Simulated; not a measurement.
Runs of the program on YbS. The structure is cubic, space group Fm-3m (No. 225). Conventional cell: a = 5.677 Å, b = 5.677 Å, c = 5.677 Å, α = 90.00°, β = 90.00°, γ = 90.00°. Yb (site symmetry m-3m) is surrounded by 6 S at 2.84 Å. Around S (site symmetry m-3m) lie 6 Yb at 2.84 Å.

```csv
task,level,U,cell,hubbard projectors,double counting,gap on the mesh (eV),pressure (GPa),moment (μB)
projected density of states,PBEsol+U,Yb f U = 1 eV,as given,ortho-atomic (the default),fll (the default),none,-5.5,0.00
projected density of states,PBEsol+U,Yb f U = 3 eV,as given,ortho-atomic (the default),fll (the default),none,-3.9,0.00
projected density of states,PBEsol+U,Yb f U = 2 eV,as given,ortho-atomic (the default),fll (the default),none,(b),0.00
projected density of states,PBEsol+U,Yb f U = 4 eV,as given,ortho-atomic (the default),fll (the default),(a),-3.3,0.00
relaxation of cell and atoms,BLYP+D4,-,relaxed,-,-,none,0.0,0.00
```

Alike in all rows: potentials or basis built-in PAW; spin collinear, ferromagnetic start; k mesh 8 × 8 × 8; cutoff (eV) 420; smearing fermi-dirac 0.05 eV.

Q: Estimate the missing entries.

A: (a) 0.30; (b) -4.7.

Caveats: spin-orbit coupling is left out, which moves the levels of the heavy elements; the PAW data sets come from PBE, with cores solved anew for the run's functional, which leaves a small shift of forces and pressure; the magnetic or orbital state may not be the lowest (some runs); the density of states is complete only up to the lowest level of the last band computed (some runs); the potentials were made for another functional, which shifts forces and pressure (some runs); the plane-wave basis is chosen anew once the cell has moved, so the energies of steps on either side of that aren't comparable (some runs); without U or exact exchange the f levels are misplaced, which can close gaps and shift moments and volumes (some runs).

A k mesh can miss the band edges, and the runs leave out spin-orbit coupling on Yb.

A gap of «none» marks a metal or a gap under the smearing width.

Not every run made on this cell is shown here.

Time and hardware: 5 timed runs behind this (inputs of 2 atoms) took 7 to 28 s of wall time each (median 25 s), on 2 threads of Arm Neoverse V1 or Arm Neoverse V2. Among them: BLYP+D4 cell relaxation, 14 s. Launch command: `dft run input.yaml --threads 2 --pin off --max-ram 5632MiB --backend cpu --events-out ev --progress --plain --runs-dir out`. The hosts were shared with other jobs. The program was a development build.
